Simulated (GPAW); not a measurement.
Crystal: Ir.

```xyz
1
Lattice="0.0000 1.9156 1.9156 1.9156 0.0000 1.9156 1.9156 1.9156 0.0000" Properties=species:S:1:pos:R:3 pbc="T T T"
Ir    0.0000    0.0000    0.0000
```

```yaml
Program: GPAW 26.7.0
Task: relaxation of cell and atoms
Functional: PBEsol
Dispersion: D3(BJ)+ATM
Potentials_or_basis: PAW data sets generated in the run's folder for this functional
Cutoff: 600 eV
Basis: pw
k_mesh: 12 × 12 × 12
Occupations: fermi-dirac, width 0.05 eV
Spin: no spin polarisation
```

At the start: pressure -7.9 GPa; volume 14.06 Å³/atom.

Question: Where does the relaxation end?

Answer: Over 3 steps the energy falls by 7.0 meV/atom and the volume is 13.78 Å³/atom (-2.0 %); space group Fm-3m (No. 225, to 0.05 Å).

The path:
```tsv
step	energy change (eV)	largest force (eV/Å)	pressure (GPa)	volume (Å³)
1	0.0000	0.0000	-7.93	14.06
2	-0.0053	0.0000	3.92	13.65
3	-0.0070	0.0000	-0.12	13.78
```

Final structure:
```
CELL_PARAMETERS angstrom
0.00000 1.90279 1.90279
1.90279 0.00000 1.90279
1.90279 1.90279 0.00000
ATOMIC_POSITIONS crystal
Ir 0.00000 0.00000 0.00000
```

Caveat: the real-space grid changes only in steps as the cell moves; pairwise dispersion overbinds metals, which lowers pressure and volume.

Time and hardware: the GPAW run behind this took 32 s on one thread of Arm Neoverse V1. The host was shared with other jobs, which can slow a run.
